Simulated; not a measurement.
PdPt under changes of volume

One of the cells (15.117 Å³/atom); the others are scaled copies at fixed shape and fractional positions:

```
Pt Pd
1.0
     1.38340    0.79871    4.56037
    -1.38340    0.79871    4.56037
     0.00000   -1.59741    4.56037
Pt Pd
1 1
Direct
  0.50000 0.50000 0.50000
  0.00000 0.00000 0.00000
```

The cell comes from a database or a generator and needn't be the stable form of this composition.

- Program: an electronic-structure code
- Functional: PBE0
- Potentials or basis: built-in PAW
- Cutoff: 420 eV (not typed: the program's choice for these potentials)
- k mesh: 6 × 6 × 6
- Occupations: fermi-dirac, width 0.05 eV
- Spin: no spin polarisation

```tsv
volume (Å³/atom)	energy over the lowest point (meV/atom)	pressure (GPa)
14.210	25.54	12.3
14.512	8.06	6.3
14.814	0.00	1.1
15.117	2.40	-3.5
15.419	12.98	-7.6
15.721	?	?
16.024	54.58	-14.2
```

Problem. What does the run at 15.721 Å³/atom give?

Solution. Energy over the lowest point 30.66 meV/atom; pressure -11.1 GPa.

Worked out: A Birch-Murnaghan fit of order 3 (a polynomial in V^(-2/3)) to the other rows has its minimum at 14.89 Å³/atom with B0 = V·E''(V) = 237 GPa and B' = 5.2 at fixed shape and positions, which overstates the stiffness. It gives 30.46 meV/atom at 15.721 Å³/atom, against the run's 30.66, and -dE/dV = -11.1 GPa, against -11.1.

Energies are extrapolated to zero smearing.

Caveats: all runs use coarse meshes; the PAW data sets come from PBE, with cores solved anew for the run's functional, which leaves a small shift of forces and pressure; the thresholds are loose for stress.

Time and hardware: 7 timed runs behind this (PBE0 single point; inputs of 2 atoms) took 2.6 to 14 min of wall time each (median 6.5 min), on 2 threads of Intel Xeon at 2.5 GHz (Skylake/Cascade Lake). Launch command: `dft run input.yaml --threads 2 --pin off --max-ram 5632MiB --backend cpu --events-out ev --progress --plain --runs-dir out`. The hosts were shared, so the times are rough. The program was a development build.
